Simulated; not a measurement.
**Sn under changes of volume**

One of the cells (33.803 Å³/atom); the others are scaled copies at fixed shape and fractional positions:

```
Sn
1.0
     0.00000    3.23334    3.23334
     3.23334    0.00000    3.23334
     3.23334    3.23334    0.00000
Sn
2
Direct
  0.75000 0.75000 0.75000
  0.50000 0.50000 0.50000
```

This isn't the form of Sn at room conditions, which is tetragonal (white tin).

| Property | Result |
| --- | --- |
| Program | unnamed code |
| Functional | r2SCAN |
| Potentials or basis | all-electron LAPW, scalar-relativistic |
| Cutoff | 257 eV (chosen from the basis error) |
| Basis error allowed | 0.001 eV/atom |
| k mesh | 7 × 7 × 7 |
| Occupations | fermi-dirac, width 0.05 eV |
| Spin | no spin polarisation |

```tsv
volume (Å³/atom)	energy over the lowest point (meV/atom)	pressure (GPa)
31.775	?	?
32.451	38.93	4.6
33.127	22.14	3.4
33.803	10.38	2.2
34.479	3.16	1.2
35.155	0.00	0.3
35.831	0.42	-0.5
```

Problem. What does the run at 31.775 Å³/atom give?

Solution. Energy over the lowest point 61.13 meV/atom; pressure 6.0 GPa.

Worked out: A Birch-Murnaghan fit of order 3 (a polynomial in V^(-2/3)) to the other rows has its minimum at 35.40 Å³/atom with B0 = V·E''(V) = 43 GPa and B' = 4.8. It gives 61.41 meV/atom at 31.775 Å³/atom, against the run's 61.13, and -dE/dV = 6.1 GPa, against 6.0.

Energies are extrapolated to zero smearing.

Time and hardware: 7 timed runs behind this (r2SCAN single point; inputs of 2 atoms) needed 17 to 18 s of wall time each (median 17 s), on one thread of Intel Xeon at 2.5 GHz (Skylake/Cascade Lake). Launch command: `dft run input.yaml --threads 1 --pin off --max-ram 3072MiB --backend cpu --events-out ev --progress --plain --runs-dir out`. The hosts were shared, and the program was a development build.
